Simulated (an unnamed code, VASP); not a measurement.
One calculation of LiO2, two programs

```
CELL_PARAMETERS angstrom
0.00000 2.27710 2.27710
2.27710 0.00000 2.27710
2.27710 2.27710 0.00000
ATOMIC_POSITIONS crystal
Li 0.00000 0.00000 0.00000
O 0.25000 0.25000 0.25000
O 0.75000 0.75000 0.75000
```

Alike in both runs: task relaxation of cell and atoms; functional PBEsol; k mesh 16 × 16 × 16; occupations gaussian, width 0.1 eV; no spin polarisation.

```csv
,VASP,unnamed code
version,VASP 6.6.1,unnamed code
potentials or method,"VASP PAW PBE potentials, release 64 (Li_sv, O)","scalar-relativistic, plane waves, PAW"
plane-wave cutoff (eV),600,520
valence electrons in the cell,15,15
```

```tsv
	VASP	unnamed code	unnamed code less VASP
gap on the k mesh at the Fermi level, each at its own relaxed structure (eV)	none	none	-
relaxed volume (Å³/atom)	7.85	7.86	+0.007
relaxed cell length with the largest relative difference (Å)	3.217	3.218	+0.0010
```

A gap of «none» marks a metal or a gap that the smearing closes.

Caveats: the cutoff is under 1.25 times the usual one of these potentials, so pressure, stress and relaxed cells hold a basis-set (Pulay) error (VASP); the PAW data sets were made with another functional, which shifts forces and pressure a little (VASP); an odd number of electrons without spin polarisation forces a metal; a magnetic or distorted state may lie lower.

How long it took:

|  | VASP | unnamed code |
| --- | --- | --- |
| wall time | not given | 9.9 s |
| run on | 1 core | 1 thread |
| processor | Intel Xeon Platinum 8488C (Sapphire Rapids) | Arm Neoverse V2 |
| launch command | `mpirun -np 1 vasp_std > vasp.out` | `dft run input.yaml --threads 1 --pin off --max-ram 2048MiB --backend cpu --events-out ev --progress --plain --runs-dir out` |

Each run was timed once on a shared host, so it is rough. The unnamed code's time covers its whole relaxation, of 4 steps. The unnamed code was a development build.
